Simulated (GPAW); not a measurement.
Set up this calculation in GPAW 26.7.0, as an ASE script.

```yaml
Task: equation of state
Functional: r2SCAN
Potentials_or_basis: GPAW PAW data sets (gpaw-data 1.2.1)
Cutoff: 600 eV
Basis: pw
k_mesh: 7 × 7 × 7
Occupations: fermi-dirac, width 0.05 eV
Spin: no spin polarisation
Maxiter: 150
Eos_scales: "[0.94, 0.96, 0.98, 1.0, 1.02, 1.04, 1.06]"
```

PbS:

```
CELL_PARAMETERS angstrom
3.65366 0.00000 0.00000
0.00000 3.65366 0.00000
0.00000 0.00000 3.65366
ATOMIC_POSITIONS crystal
Pb 0.00000 0.00000 0.00000
S 0.50000 0.50000 0.50000
```

Measurements of this composition are mostly on another form, of space group No. 225.

The input as run:

run.py

```python
from ase import Atoms
from ase.eos import EquationOfState
from ase.io import Trajectory
from ase.units import GPa
from gpaw import GPAW, PW

atoms = Atoms(['Pb', 'S'],
              cell=[[3.653659, 0.0, 0.0],
                    [0.0, 3.653659, 0.0],
                    [0.0, 0.0, 3.653659]],
              scaled_positions=[[0.0, 0.0, 0.0],
                                [0.5, 0.5, 0.5]],
              pbc=True)

traj = Trajectory('eos.traj', 'w')
volumes, energies = [], []
for x in [0.94, 0.96, 0.98, 1.0, 1.02, 1.04, 1.06]:
    a = atoms.copy()
    a.set_cell(atoms.cell * x**(1 / 3), scale_atoms=True)
    calc = GPAW(mode=PW(600),
                xc='MGGA_X_R2SCAN+MGGA_C_R2SCAN',
                kpts={'size': (7, 7, 7), 'gamma': True},
                occupations={'name': 'fermi-dirac', 'width': 0.05},
                nbands=19,
                convergence={'density': 1e-05, 'energy': 1e-05},
                maxiter=150,
                txt=f'eos-{x:.2f}.txt')
    a.calc = calc
    energies.append(a.get_potential_energy(force_consistent=True))
    volumes.append(a.get_volume())
    p = -a.get_stress()[:3].mean() / GPa
    calc.write(f'eos-{x:.2f}.gpw')
    traj.write(a)
    print(f'{x:.2f} {volumes[-1]:10.4f} A^3 {energies[-1]:14.6f} eV {p:9.3f} GPa', flush=True)

v0, e0, B = EquationOfState(volumes, energies, eos='birchmurnaghan').fit()
print(f'V0 = {v0:.4f} A^3, E0 = {e0:.6f} eV, B0 = {B / GPa:.2f} GPa')
```

Potentials or basis: GPAW PAW data sets (gpaw-data 1.2.1), pw.

Launch:

```sh
$ OMP_NUM_THREADS=1 python run.py
```

It gave:

```json
{"Equilibrium volume": "24.03 Å³/atom (rough: see the caveat)", "Bulk modulus": "61 GPa (rough)"}
```

Caveat: the PAW data sets were made with another functional, which shifts forces and pressure a little.

Run time: 5 min on 1 thread of Arm Neoverse V2, on a shared host, peak memory 0.91 GiB.
